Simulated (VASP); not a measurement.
A run of VASP 6.6.1 is set up as follows.

Contents of INCAR:

```
PREC = Accurate
ENCUT = 450
EDIFF = 1E-6
ISMEAR = 0
SIGMA = 0.02
LREAL = F
LASPH = T
NELM = 100
ALGO = Fast
ISIF = 2
LWAVE = F
LCHARG = F
GGA = PE
```

KPOINTS

```
regular mesh
0
Gamma
  2 2 2
```

POSCAR

```
Tl3Cl
1.0
    5.0136800000      0.0000000000      0.0000000000
    0.0000000000      5.0136800000      0.0000000000
    0.0000000000      0.0000000000      5.0136800000
Tl Cl
3 1
Direct
    0.5000000000      0.5000000000      0.0000000000
    0.5000000000      0.0000000000      0.5000000000
    0.0000000000      0.5000000000      0.5000000000
    0.0000000000      0.0000000000      0.0000000000
```

Potentials or basis: VASP PAW PBE potentials, release 64 (Tl_d_GW, Cl_GW).

Launch:

```bash
$ cat potpaw_PBE.64/Tl_d_GW/POTCAR potpaw_PBE.64/Cl_GW/POTCAR > POTCAR
$ mpirun -np 1 vasp_std > vasp.out
```

Question: What does it give for the band gap on the k mesh?

Answer: None (metal or under the smearing width).

Question: Estimate the pressure.

Answer: -0.6 GPa.

Caveat: the k mesh is coarse (spacing up to 0.63 Å⁻¹), so the values aren't converged. Spin-orbit coupling is left out, which matters for the levels of Tl.

Cost: the PBE single point behind this (4 atoms in its input) took 19 s of wall time on one MPI rank of Intel Xeon 6975P-C (Granite Rapids). The host was shared with other jobs.
